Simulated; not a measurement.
**NbN: response to strain**

NbN is deformed so: equal xy, yz and zx engineering shear strains of +1 %. What stress and forces result, by LAPW, PAW and all-electron datasets made for the crystal?

Method: DFT PBE, scalar-relativistic.

1 further run of the same task is left out (set aside as unsound or not needed). Runs told in other sessions of the task aren't counted.

### Step 1. The system as given

It takes space group Fm-3m (No. 225, cubic). Conventional cell: a = 4.389 Å, b = 4.389 Å, c = 4.389 Å, α = 90.00°, β = 90.00°, γ = 90.00°. Around Nb (site symmetry m-3m) lie 6 N at 2.19 Å. N (site symmetry m-3m) has 6 Nb at 2.19 Å in its first shell of neighbours.

As a file:

```
Nb N
1.0
     0.00000    2.19450    2.19450
     2.19450    0.00000    2.19450
     2.19450    2.19450    0.00000
Nb N
1 1
Cartesian
  2.1945 2.1945 2.1945
  0.0000 0.0000 0.0000
```

Atoms are numbered in the order of the input: Nb1, N2.

### Step 2. The deformed structure

Space group Fm-3m before, R-3m after.

### Step 3. LAPW, all electrons

input.yaml reads:

```yaml
crystal:
  lattice:
    - [0.021945, 2.2054725, 2.2054725]
    - [2.2054725, 0.021945, 2.2054725]
    - [2.2054725, 2.2054725, 0.021945]
  atoms:
    - { symbol: Nb, position: [0.5, 0.5, 0.5] }
    - { symbol: "N", position: [0.0, 0.0, 0.0] }
kpoints:
  mp_grid: { grid: [13, 13, 13] }
scf:
  occupations: { method: fermi_dirac, width: 0.08 }
hamiltonian:
  xc: pbe
  pseudopotentials: { kind: all_electron, lapw: { basis_error: 0.00025 } }
output:
  forces: true
  stress: true
  eigenvalues: true
```

The run is started by

```bash
> dft run input.yaml --threads 1 --pin off --max-ram 2048MiB --backend cpu --events-out ev --progress --plain --runs-dir out
```

What it wrote:

```text
LAPW: plane waves up to 9.786 Å⁻¹, error target 2.5e-4 eV per atom; small_component_spin mean_spin; N in spheres of 1.003 Å, 7 of its electrons in bands, Dirac shells []; Nb in spheres of 1.192 Å, 31 of its electrons in bands, Dirac shells []
Engine: dft
Pseudopotentials: kind: all_electron
Pseudopotential: Nb, LAPW, valence charge 31, Koelling and Harmon's equation, gaussian nucleus
Pseudopotential: N, LAPW, valence charge 7, Koelling and Harmon's equation, gaussian nucleus
Functional definition: PBE
  parameter kappa = 0.804
  parameter beta = 0.06672455060314922
  exchange = pbe_x(kappa = kappa, mu = beta*pi^2/3)
  correlation = pbe_c(beta = beta)
Crystal: 2 atoms, lattice volume = 21.135 Å³
Basis set: ecut = 364.86978768290766 eV, 331 PW (Γ), exchange–correlation at level 2
Bands: 23, of which v1, the nominal top of the filled ones, is band 19 counted from 1 (18 counted from 0)
Symmetry: 12 space group operations
Space group: R-3m (ITA 166), of the structure as read, at distance tolerance 2.8e-5 Å
k-points: 231 of 2197
Non-local potential: Nb, projectors of the file, none
Non-local potential: N, projectors of the file, none
Initial density: superposition of atomic densities (chi_scale 0.1, normalization cell, long waves kept (reshape's long-wave potential 0.00 eV rms))
Initial wavefunctions: plane waves of lowest kinetic energy (no species holds an atomic orbital)
Functional: x = pbe(κ = 0.804, μ = 0.2195149727645171), c = pbe(β = 0.06672455060314922)
iter 1 solved again at ethr=1.88e-2 eV; its pass at ethr=1.00e-1 eV (dr2=7.14e0 eV) is discarded
SCF iter   1: F=—  HF=-105441.183335 eV  |F-HF|=—  |Δ(HF+E_count)|=         —  Δρ=1.66e-1  dr2=7.14e0  ethr=1.88e-2  ⟨swp⟩=2.0  Hψ=64157  notcnv=0
automatic band count: the SCF goes on with 27 bands, as 23 were too few: the levels above may hold too much charge
preconditioner: auto → Kerker (q_TF=auto, 3.009 Å⁻¹)  [metal: Δε(μ)=0.026 eV  Ē_g=24.831 eV  σ=0.080 eV  W_gap=0.08  n_scr=14 (ndim 8)  ℏωp=32.3 eV  f_vac=0.000  D(μ)=0.86/eV (n_scr^D=8)]
iter 2 solved again at ethr=3.34e-4 eV; its pass at ethr=1.88e-2 eV (dr2=1.27e-1 eV) is discarded
SCF iter   2: F=—  HF=-105437.930501 eV  |F-HF|=—  |Δ(HF+E_count)|=    3.25e0  Δρ=2.75e-2  dr2=1.27e-1  ethr=3.34e-4  ⟨swp⟩=2.1  Hψ=30348  notcnv=0
SCF iter   3: F=—  HF=-105437.856342 eV  |F-HF|=—  |Δ(HF+E_count)|=   7.42e-2  Δρ=4.21e-2  dr2=5.24e-1  ethr=3.33e-4  ⟨swp⟩=2.4  Hψ=19314  notcnv=0
SCF iter   4: F=—  HF=-105437.788591 eV  |F-HF|=—  |Δ(HF+E_count)|=         —  Δρ=7.90e-3  dr2=4.80e-3  ethr=3.33e-4  ⟨swp⟩=2.0  Hψ=18360  notcnv=0
the basis was enlarged: its passes take 532.1 KiB over the memory plan, 1 of 1 planned eigensolver slots
SCF iter   5: F=—  HF=-105437.783590 eV  |F-HF|=—  |Δ(HF+E_count)|=   5.00e-3  Δρ=3.25e-3  dr2=2.77e-3  ethr=1.26e-5  ⟨swp⟩=2.5  Hψ=17610  notcnv=0
SCF iter   6: F=—  HF=-105437.782430 eV  |F-HF|=—  |Δ(HF+E_count)|=   1.16e-3  Δρ=1.62e-3  dr2=7.93e-4  ethr=7.28e-6  ⟨swp⟩=2.0  Hψ=17445  notcnv=0
SCF iter   7: F=—  HF=-105437.782281 eV  |F-HF|=—  |Δ(HF+E_count)|=   1.50e-4  Δρ=2.94e-4  dr2=1.32e-5  ethr=2.09e-6  ⟨swp⟩=2.0  Hψ=17445  notcnv=0
SCF iter   8: F=—  HF=-105437.782280 eV  |F-HF|=—  |Δ(HF+E_count)|=   4.95e-7  Δρ=9.19e-5  dr2=2.09e-6  ethr=3.46e-8  ⟨swp⟩=2.0  Hψ=17445  notcnv=0
SCF iter   9: F=—  HF=-105437.782279 eV  |F-HF|=—  |Δ(HF+E_count)|=   5.48e-7  Δρ=5.02e-5  dr2=7.00e-7  ethr=5.51e-9  ⟨swp⟩=2.0  Hψ=17445  notcnv=0
SCF iter  10: F=-105437.782279 eV  HF=-105437.782279 eV  |F-HF|=4.87e-8  |Δ(HF+E_count)|=   2.33e-7  Δρ=1.29e-5  dr2=4.77e-8  ethr=1.84e-9  ⟨swp⟩=2.0  Hψ=17445  notcnv=0
SCF 1 converged in 10 iterations: F = -105437.782279 eV  dr2 = 4.77e-8
SCF converged after 10 iterations
Free energy (F): -105437.782279 eV
Harris-Foulkes:  -105437.782279 eV  (|F-HF|=4.87e-8)
Internal energy: -105437.764683 eV  (E = F + TS)
E sigma→0 (E₀):  -105437.773481 eV
Entropy (-TS):   -0.017596 eV (-8.798 meV/atom)
Fermi energy:    22.560030 eV
--- Per-component energies (eV) ---
  E_band       = -5161.688755
  E_kinetic    = 109031.240667
  E_xc         = -3429.132088
  E_electrostatic = -211039.873262  (all electrons and nuclei)
  E_smearing   = -0.017596  (= −TS)
  E_closure    = 0.000000  (closes the sum)
  E_atoms      = -105417.290638  (free atoms, spherical and without spin; not in F)
  Σ components = -105437.782279   (vs F -105437.782279, Δ=0.00e0)
  Basis errors (estimates in eV, not in F): energy 9.8e-5 per atom: plane waves 8.7e-5 (4.7e-5 summed), levels above the bands 1.6e-89, relativity 1.1e-8, radial functions 1.0e-5, core shells 4.1e-13; eigenvalues (radial functions only) 1.0e-5; not estimated: angular momenta, meshes, grids; target (lapw.basis_error) 2.5e-4; muffin-tin radii N 1.003 Å, Nb 1.192 Å
--- Forces (eV/Å), atoms counted from 1 ---
  atom   1  Nb     0.00000000     0.00000000     0.00000000
  atom   2  N      0.00000000    -0.00000000     0.00000000
  max |Σ_I F_I| component: 3.30e-30 eV/Å
--- Stress (GPa, compression-positive) ---
        7.100347      -0.873397      -0.873397
       -0.873397       7.100347      -0.873397
       -0.873397      -0.873397       7.100347
  P = ⅓ Tr σ = 7.1003 GPa (71.003 kbar)
--- Band table (eV; the first three rows and the last of 231) ---
  k-point 0: bands = ["-414.1078", "-355.4876", "-321.9912", "-321.9897", "-321.9897", "-171.5874", "-171.5874", "-171.5676", "-171.5667", "-171.5667", "-33.8242", "-9.5073", "-9.4723", "-9.4723", "4.9242", "19.1541", "19.2373", "19.2373", "20.3979", "20.6071", "20.6071", "22.4203", "22.4203", "25.8279", "31.9351", "45.1521", "45.3370"]
  k-point 1: bands = ["-414.1078", "-355.4876", "-321.9912", "-321.9897", "-321.9897", "-171.5874", "-171.5874", "-171.5676", "-171.5667", "-171.5667", "-33.8163", "-9.5461", "-9.5061", "-9.4784", "5.0547", "18.5586", "18.6346", "18.7234", "20.6329", "20.8111", "20.9309", "23.0183", "23.0207", "26.1820", "32.3319", "44.0619", "44.4295"]
  k-point 2: bands = ["-414.1078", "-355.4876", "-321.9912", "-321.9897", "-321.9897", "-171.5874", "-171.5874", "-171.5676", "-171.5667", "-171.5667", "-33.7942", "-9.7263", "-9.5226", "-9.4950", "5.4205", "17.3398", "17.7006", "17.8093", "21.1097", "21.2765", "21.3862", "24.3124", "24.3167", "27.0432", "33.3561", "42.0479", "42.5974"]
  k-point 230: bands = ["-414.1078", "-355.4876", "-321.9912", "-321.9897", "-321.9897", "-171.5874", "-171.5874", "-171.5676", "-171.5667", "-171.5667", "-33.6900", "-10.5262", "-9.6033", "-9.5670", "7.3422", "13.5711", "15.6249", "15.6715", "23.6791", "23.9240", "24.3615", "27.5426", "29.1843", "29.2499", "34.9996", "35.4028", "35.4078"]
```

Run time: 82 s. Hardware: 1 thread of Arm Neoverse V1, shared host; peak memory 0.91 GiB.

This run gives: pressure 7.10 GPa; no gap.

### Step 4. Frozen-core PAW

Changes to input.yaml since step 3:

```diff
@@ -14,3 +14,3 @@
   xc: pbe
-  pseudopotentials: { kind: all_electron, lapw: { basis_error: 0.00025 } }
+  pseudopotentials: { kind: paw }
 output:
@@ -19 +19,2 @@
   eigenvalues: true
+  efg: { contact_densities: true }
```

The run is started by

```bash
> dft run input.yaml --threads 1 --pin off --max-ram 2048MiB --backend cpu --events-out ev --progress --plain --runs-dir out
```

What it wrote:

```text
Nb: output.efg is read without spin–orbit coupling, which moves field gradients at and beside such atoms by some per cent and up to a factor of two; PAW files take it under magnetization.noncollinear and magnetization.spin_orbit
Engine: dft
Pseudopotentials: kind: paw
Pseudopotential: Nb, paw, valence charge 13, recommended cutoff 420 eV (normal)
Pseudopotential: N, paw, valence charge 5, recommended cutoff 420 eV (normal)
Functional definition: PBE
  parameter kappa = 0.804
  parameter beta = 0.06672455060314922
  exchange = pbe_x(kappa = kappa, mu = beta*pi^2/3)
  correlation = pbe_c(beta = beta)
Crystal: 2 atoms, lattice volume = 21.135 Å³
Basis set: ecut = 420 eV, 411 PW (Γ), exchange–correlation on 48×48×48 points (8 copies of the dense FFT grid, shifted against one another)
Bands: 13, of which v1, the nominal top of the filled ones, is band 9 counted from 1 (8 counted from 0)
Symmetry: 12 space group operations
Space group: R-3m (ITA 166), of the structure as read, at distance tolerance 2.8e-5 Å
k-points: 231 of 2197
Non-local potential: Nb, projectors of the file, l = 0: 3, l = 1: 2, l = 2: 2, l = 3: 1
Non-local potential: N, projectors of the file, l = 0: 2, l = 1: 2, l = 2: 1
PAW form: soft (Blöchl's): semilocal exchange-correlation on the pseudo side does not see the compensation charge
PAW one-centre angular grid: Nb, 590 points (default); XC on 64 Gauss nodes
PAW one-centre angular grid: N, 110 points (default); XC on 64 Gauss nodes
Initial density: superposition of atomic densities (neutral atoms: chi_scale 0, normalization atom), corrected by the library's trained network
Initial wavefunctions: pseudopotential atomic-orbital guess
Functional: x = pbe(κ = 0.804, μ = 0.2195149727645171), c = pbe(β = 0.06672455060314922)
SCF iter   1: F=—  HF=-4938.211605 eV  |F-HF|=—  |Δ(HF+E_count)|=         —  Δρ=2.06e-3  dr2=4.36e-4  ethr=1.77e-3  ⟨swp⟩=5.1  Hψ=34942  notcnv=0  defer=13
automatic band count: the SCF goes on with 17 bands, as 13 were too few: the levels above may hold too much charge
preconditioner: auto → none  [metal: Δε(μ)=0.009 eV  Ē_g=15.062 eV  σ=0.080 eV  W_gap=0.03  n_scr=8 (ndim 8)  ℏωp=25.5 eV  f_vac=0.000  D(μ)=0.81/eV (n_scr^D=8)  sad-step TF]
SCF iter   2: F=—  HF=-4938.211666 eV  |F-HF|=—  |Δ(HF+E_count)|=   6.13e-5  Δρ=1.22e-3  dr2=1.72e-4  ethr=2.42e-6  ⟨swp⟩=2.5  Hψ=7462  notcnv=0  defer=28
SCF iter   3: F=—  HF=-4938.211751 eV  |F-HF|=—  |Δ(HF+E_count)|=   8.43e-5  Δρ=1.79e-4  dr2=6.01e-6  ethr=9.55e-7  ⟨swp⟩=2.6  Hψ=4645  notcnv=0  defer=28
SCF iter   4: F=—  HF=-4938.211747 eV  |F-HF|=—  |Δ(HF+E_count)|=   3.28e-6  Δρ=4.08e-5  dr2=7.66e-8  ethr=3.34e-8  ⟨swp⟩=2.4  Hψ=5247  notcnv=0  defer=28
iter 5 did not close the SCF: its close was put off for the readings that it lacked (scf_convergence_deferred on its scf_iter line)
SCF iter   5: F=-4938.211748 eV  HF=-4938.211748 eV  |F-HF|=1.78e-9  |Δ(HF+E_count)|=   2.62e-7  Δρ=6.07e-6  dr2=3.59e-9  ethr=4.26e-10  ⟨swp⟩=2.3  Hψ=5030  notcnv=0  defer=28
SCF iter   6: F=-4938.211748 eV  HF=-4938.211748 eV  |F-HF|=2.91e-10  |Δ(HF+E_count)|=  3.50e-10  Δρ=1.81e-6  dr2=3.84e-10  ethr=2.00e-11  ⟨swp⟩=4.9  Hψ=13921  notcnv=0
SCF 1 converged in 6 iterations: F = -4938.211748 eV  dr2 = 3.84e-10
SCF converged after 6 iterations
Free energy (F): -4938.211748 eV
Harris-Foulkes:  -4938.211748 eV  (|F-HF|=2.91e-10)
Internal energy: -4938.194112 eV  (E = F + TS)
E sigma→0 (E₀):  -4938.202930 eV
Entropy (-TS):   -0.017635 eV (-8.818 meV/atom)
Fermi energy:    20.674733 eV
--- Per-component energies (eV) ---
  E_band       = -8.733701
  E_kinetic    = 529.316939
  E_local      = -720.247494  (includes V_loc(G=0)·N_el)
  E_nonlocal   = 163.820536
  E_hartree    = 218.065910
  E_xc         = -237.483291
  E_vxc        = -291.953583  (∫ρ·V_xc dr)
  E_paw        = -3200.130432  (= ΣΔE_a)
  E_vpaw       = -125.801699  (= ΣTr[D̂ρ^β])
  E_aug_tail   = 0.000097  (compensation charges beyond the density's cutoff)
  E_ewald      = -1691.536376
  E_smearing   = -0.017635  (= −TS)
  E_closure    = 0.000000  (closes the sum)
  Σ components = -4938.211748   (vs F -4938.211748, Δ=0.00e0)
--- Forces (eV/Å), atoms counted from 1 ---
  atom   1  Nb     0.00000000     0.00000000    -0.00000000
  atom   2  N     -0.00000000    -0.00000000    -0.00000000
  max |Σ_I F_I| component: 2.62e-29 eV/Å
--- Stress (GPa, compression-positive) ---
        7.140409      -0.865688      -0.865688
       -0.865688       7.140409      -0.865688
       -0.865688      -0.865688       7.140409
  P = ⅓ Tr σ = 7.1404 GPa (71.404 kbar)
--- PAW observables at the nuclei: V_zz in 10²¹ V/m², potentials from the cell's mean, atoms counted from 1 ---
  atom   1  Nb V_zz =    +0.038659   η = 0.0000   by run symmetry: allowed
            electrostatic potential = -6145.610604 V   contact ρ = 540902.551129 e/Å³
  atom   2  N  V_zz =    +0.078744   η = 0.0000   by run symmetry: allowed
            electrostatic potential = -526.305470 V   contact ρ = 1414.454519 e/Å³
--- Band table (eV; the first three rows and the last of 231) ---
  k-point 0: bands = ["-35.7074", "-11.3928", "-11.3578", "-11.3578", "3.0362", "17.2699", "17.3527", "17.3527", "18.5148", "18.7239", "18.7239", "20.5394", "20.5394", "23.9301", "30.0429", "43.2652", "43.4497"]
  k-point 1: bands = ["-35.6995", "-11.4315", "-11.3914", "-11.3637", "3.1668", "16.6743", "16.7505", "16.8390", "18.7497", "18.9278", "19.0475", "21.1368", "21.1392", "24.2847", "30.4396", "42.1737", "42.5430"]
  k-point 2: bands = ["-35.6773", "-11.6117", "-11.4079", "-11.3802", "3.5329", "15.4552", "15.8163", "15.9248", "19.2261", "19.3928", "19.5026", "22.4299", "22.4343", "25.1470", "31.4638", "40.1568", "40.7108"]
  k-point 230: bands = ["-35.5728", "-12.4117", "-11.4880", "-11.4516", "5.4564", "11.6858", "13.7383", "13.7850", "21.7911", "22.0355", "22.4725", "25.6580", "27.2972", "27.3613", "33.1187", "33.5211", "33.5242"]
```

It took 7.4 s on 1 thread of Arm Neoverse V1, shared host; peak memory 0.38 GiB.

Read from it: pressure 7.14 GPa; no gap; Vzz Nb1 0.04 (η = 0.00), N2 0.08 (η = 0.00) (10²¹ V/m²).

(Continued in part 2 of 2.)
